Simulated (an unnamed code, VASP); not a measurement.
Given: the input of a run of VASP 6.6.1 on Pt.

POSCAR

```
Pt
1.0
    2.7789487024      0.0000000000      0.0000000000
   -1.3894743512      2.4066401720      0.0000000000
    0.0000000000      0.0000000000      4.8238709117
Pt
2
Direct
    0.3333333333      0.6666666667      0.2500000000
    0.6666666667      0.3333333333      0.7500000000
```

Contents of INCAR.step1:

```
PREC     = Accurate       # precision mode
ENCUT    = 520            # plane-wave cutoff, eV
ISMEAR   = -1             # smearing method
SIGMA    = 0.05           # smearing width, eV
LREAL    = False          # projectors in reciprocal space
LASPH    = True           # aspherical terms in the spheres
NELM     = 80             # most SCF steps
NBANDS   = 17             # bands
GGA      = PE             # functional
ALGO     = Normal         # electronic algorithm
EDIFF    = 1E-4           # SCF threshold, eV
LWAVE    = True           # write WAVECAR
LCHARG   = False          # write CHGCAR
```

File INCAR.step2:

```
PREC     = Accurate       # precision mode
ENCUT    = 520            # plane-wave cutoff, eV
EDIFF    = 1E-6           # SCF threshold, eV
ISMEAR   = -1             # smearing method
SIGMA    = 0.05           # smearing width, eV
LREAL    = False          # projectors in reciprocal space
LASPH    = True           # aspherical terms in the spheres
NELM     = 80             # most SCF steps
ALGO     = Normal         # electronic algorithm
ISIF     = 2              # what is computed and relaxed
LWAVE    = False          # write WAVECAR
LCHARG   = False          # write CHGCAR
METAGGA  = R2SCAN         # meta-GGA
LMIXTAU  = True         
NBANDS   = 17             # bands
ISTART   = 1
```

Contents of KPOINTS:

```
regular mesh
0
Gamma
  11 11 6
```

Potentials or basis: VASP PAW PBE potentials, release 64 (Pt).

The run is started by

```console
$ cat potpaw_PBE.64/Pt/POTCAR > POTCAR
$ cp INCAR.step1 INCAR
$ mpirun -np 1 vasp_std > vasp.out
$ cp INCAR.step2 INCAR
$ mpirun -np 1 vasp_std > vasp.out
```

**Question.** Translate it to the unnamed code. Potentials there: unnamed-code PAW.

**Answer.** As run (the cutoff follows the program's own potentials):

input.yaml

```yaml
crystal:
  lattice:
    - [2.7789487024, 0.0, 0.0]
    - [-1.3894743512, 2.406640172, 0.0]
    - [0.0, 0.0, 4.8238709117]
  atoms:
    - { symbol: Pt, position: [0.3333333333, 0.6666666667, 0.25] }
    - { symbol: Pt, position: [0.6666666667, 0.3333333333, 0.75] }
hamiltonian:
  xc: r2scan
  pseudopotentials: { kind: paw }
kpoints:
  mp_grid: { grid: [11, 11, 6] }
scf:
  occupations: { method: fermi_dirac, width: 0.05 }
output:
  forces: true
  stress: true
  eigenvalues: true
```

Potentials or basis: unnamed-code PAW.

Command:

```console
$ dft run input.yaml --threads 1 --pin off --max-ram 3584MiB --backend cpu --events-out ev --progress --plain --runs-dir out
```

Both were run:

|  | VASP | unnamed code | unnamed code less VASP |
| --- | --- | --- | --- |
| gap on the k mesh at the Fermi level (eV) | none | none | - |
| pressure (GPa) | -10.1 | -10.6 | -0.48 |
| largest component of the traceless stress (GPa) | 0.68 | 0.88 | +0.200 |

A gap of «none» marks a metal or a gap that the smearing closes. The functional is the same, so the differences come from potentials, cutoffs and numerics. The two sets of potentials don't hold the same shells in valence.

Caveats: the PAW data sets were made with another functional, which shifts forces and pressure a little (VASP); the PAW data sets come from PBE, with cores solved anew for the run's functional, which leaves a small shift of forces and pressure (unnamed code). Spin-orbit coupling is left out, which matters for the levels of Pt.

How long it took:

- unnamed code: 5.2 s of wall time on 2 threads of an Intel Xeon at 2.5 GHz (Skylake/Cascade Lake), started by `dft run input.yaml --threads 2 --pin off --max-ram 5632MiB --backend cpu --events-out ev --progress --plain --runs-dir out`.

Each time is that of a single run on a shared host, so it is rough. A time includes anything else that the run computed. The unnamed code was a development build.
